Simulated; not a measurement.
# AgF: pressure against volume

One table from this session's results is given with a row withheld; the runs are named, their logs left out.

Computed with an electronic-structure code (DFT PBE, scalar-relativistic, unless a step's input says otherwise).

### The structure to begin with

Symmetry: Fm-3m, No. 225, cubic system. Conventional cell: a = 4.920 Å, b = 4.920 Å, c = 4.920 Å, α = 90.00°, β = 90.00°, γ = 90.00°. Around Ag (site symmetry m-3m) lie 6 F at 2.46 Å. F (site symmetry m-3m) has 6 Ag at 2.46 Å as nearest neighbours.

Coordinates:

```cif
data_structure
_symmetry_space_group_name_H-M 'Fm-3m'
_symmetry_Int_Tables_number 225
_cell_length_a 4.9200
_cell_length_b 4.9200
_cell_length_c 4.9200
_cell_angle_alpha 90.000
_cell_angle_beta 90.000
_cell_angle_gamma 90.000
_cell_volume 119.10
loop_
_atom_site_label
_atom_site_type_symbol
_atom_site_symmetry_multiplicity
_atom_site_Wyckoff_symbol
_atom_site_fract_x
_atom_site_fract_y
_atom_site_fract_z
_atom_site_occupancy
Ag1 Ag 4 a 0.00000 0.00000 0.00000 1
F1 F 4 b 0.50000 0.00000 0.00000 1
```

The file gives the conventional cell by its symmetry; the runs use the cell typed in the input.

The structure is an experimental refinement, used without relaxation.

Atoms are numbered in the order of the input: Ag1, F2.

The first run:

Input file input.yaml:

```yaml
crystal:
  lattice:
    - [0.0, 2.410209018, 2.410209018]
    - [2.410209018, 0.0, 2.410209018]
    - [2.410209018, 2.410209018, 0.0]
  atoms:
    - { symbol: Ag, position: [0.0, 0.0, 0.0] }
    - { symbol: F, position: [0.5, 0.5, 0.5] }
kpoints:
  mp_grid: { grid: [11, 11, 11] }
scf:
  occupations: { method: fermi_dirac, width: 0.02 }
hamiltonian:
  xc: pbe
  pseudopotentials: { kind: all_electron, lapw: { basis_error: 0.001 } }
output:
  forces: true
  stress: true
  eigenvalues: true
```

On the command line:

```
$ dft run input.yaml --threads 1 --pin off --max-ram 2048MiB --backend cpu --events-out ev --progress --plain --runs-dir out
```

Among the steps run: Volume × 0.9405, LAPW; Volume × 0.9405, PAW; Volume × 0.9405, crystal datasets; Volume × 0.97, LAPW; Volume × 0.97, PAW; Volume × 1.03, LAPW; Volume × 1.03, PAW; Volume × 1.06, LAPW; Volume × 1.06, PAW; Volume × 1.06, crystal datasets.

One table of the session follows, with a row left open; its other results are not shown here.

It belongs to the step «The equation of state». 

| method | volume (Å³/atom) | pressure (GPa) |
| --- | --- | --- |
| LAPW | 14.001 | 9.86 |
| LAPW | 14.440 | 6.80 |
| LAPW | 14.887 | 4.21 |
| LAPW | 15.334 | 2.02 |
| LAPW | 15.780 | 0.20 |
| PAW | 14.001 | 9.91 |
| PAW | 14.440 | 6.84 |
| PAW | 14.887 | 4.25 |
| PAW | 15.334 | 2.05 |
| PAW | 15.780 | 0.23 |
| crystal datasets | 14.001 | ? |
| crystal datasets | 14.887 | 4.22 |
| crystal datasets | 15.780 | 0.21 |

**Question.** Estimate the row for crystal datasets, 14.001.

**Answer.** pressure (GPa): 9.87. In the column «pressure (GPa)» it lies between LAPW, 14.001 (9.86) and PAW, 14.001 (9.91).

To keep in mind: Warnings in the runs' records: gradients without spin orbit, crystal datasets made.

Run times: 13 timed runs behind this (inputs of 2 atoms) needed 3.1 to 20 s of wall time each (median 9.9 s), on one thread of Intel Xeon Platinum 8259CL (Skylake/Cascade Lake). The hosts were shared, and the program was a development build.
